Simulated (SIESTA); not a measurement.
The system is CsI.

```
CELL_PARAMETERS angstrom
0.00000 3.90508 3.90508
3.90508 0.00000 3.90508
3.90508 3.90508 0.00000
ATOMIC_POSITIONS crystal
Cs 0.00000 0.00000 0.00000
I 0.50000 0.50000 0.50000
```

The cell comes from a database or a generator and needn't be the stable form of this composition.

| Property | Result |
| --- | --- |
| Program | SIESTA 5.4.2 |
| Task | single point |
| Functional | PBE |
| Potentials or basis | PseudoDojo 0.4 standard (PBE files) |
| Basis | DZP (energy shift 0.003 Ry; two zetas on semicore shells; d shell added on Cs) |
| Grid cutoff | 500 Ry |
| Energy shift | 0.003 Ry |
| k mesh | 6 × 6 × 6 |
| Occupations | fermi-dirac, width 0.05 eV |
| Spin | no spin polarisation |

On this cell: pressure 0.1 GPa; largest force zero by symmetry; band gap on the k mesh 4.01 eV, direct.

The same run follows on a disturbed copy (atoms moved at random, drawn with an rms of 0.05 Å):

```
Cs I
1.0
     0.00000    3.90508    3.90508
     3.90508    0.00000    3.90508
     3.90508    3.90508    0.00000
Cs I
1 1
Direct
  0.00110 0.00043 0.98886
  0.51147 0.49353 0.49379
```

Task: What changes?

Result: The energy moves by +0.8 meV/atom; pressure 0.1 GPa; largest force 0.054 eV/Å; band gap on the k mesh 4.01 eV, direct.

Forces on the atoms (eV/Å):
```
Cs  -0.007  0.052  0.012
I    0.007 -0.052 -0.013
```

Caveats: spin-orbit coupling is left out, which moves the levels of the heavy elements; the basis of atomic orbitals isn't converged, which shifts pressures, moduli and gaps.

Run times: of two timed runs behind this (PBE single point; inputs of 2 atoms), the shorter took 16 s of wall time and the longer 17 s, on one thread of Arm Neoverse V1. Launch command of the longer: `siesta CsI.fdf > CsI.out 2>&1`. The hosts were shared with other jobs, which can slow a run.
